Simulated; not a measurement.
Runs of the program on Ta2O5. The structure is monoclinic, space group P2/m (No. 10). The conventional cell has a = 3.841 Å, b = 3.863 Å, c = 6.778 Å, α = 90.00°, β = 105.57°, γ = 90.00°. Ta (site symmetry m) is surrounded by 5 O at 1.90 to 2.00 Å. O (site symmetry 2/m) has 2 Ta at 1.90 Å as nearest neighbours. O (site symmetry m) has 3 Ta at 1.98 to 2.21 Å as nearest neighbours. O (site symmetry m) is surrounded by 2 Ta at 1.93 Å. The cell comes from a database or a generator and needn't be the stable form of this composition.

```tsv
task	level	U	cell	cutoff (eV)	hubbard projectors	double counting	gap on the mesh (eV)	pressure (GPa)	relaxed volume (Å³/atom)
single point	PBE	-	as given	300	-	-	2.29	3.6	-
relaxation of cell and atoms	r2SCAN+D3(BJ)	-	relaxed	500	-	-	(a)	0.0	13.73
relaxation of cell and atoms	PBE+D3(BJ)	-	relaxed	420	-	-	2.29	0.0	13.96
relaxation of cell and atoms	PBEsol+U	Ta d U = 8 eV	relaxed	420	ortho-atomic (the default)	fll (the default)	(b)	0.0	14.06
```

Alike in all rows: potentials or basis built-in PAW; no spin polarisation; k mesh 7 × 7 × 4; smearing fermi-dirac 0.05 eV.

Estimate the missing entries.

(a) 2.75; (b) 3.30.

Caveats: odd divisions of the mesh miss points on the zone boundary, where band edges often lie, so the gap on the mesh can be too wide; spin-orbit coupling is left out, which moves the levels of the heavy elements; the plane-wave basis is chosen anew once the cell has moved, so the energies of steps on either side of that aren't comparable (some runs); the PAW data sets come from PBE, with cores solved anew for the run's functional, which leaves a small shift of forces and pressure (some runs); the pressure holds a Pulay correction of +22.0 GPa for the finite cutoff (some runs); the cutoff lies under the one recommended for these potentials (some runs); the dispersion damping was fitted for another functional or another form of the correction (some runs).

A k mesh can miss the band edges, and the runs leave out spin-orbit coupling on Ta.

Wall time of the runs with 7 atoms in the input: PBE single point, 2.1 s; PBE+D3(BJ) cell relaxation, 25 s; PBEsol+U cell relaxation, 38 s; r2SCAN+D3(BJ) cell relaxation, 45 s. They ran on 4 threads of Arm Neoverse V1. Launch command: `dft run input.yaml --threads 4 --pin off --max-ram 11264MiB --backend cpu --events-out ev --progress --plain --runs-dir out`. The times give a sense of scale, and aren't a controlled comparison. The hosts were shared, so the times are rough. The program was a development build.
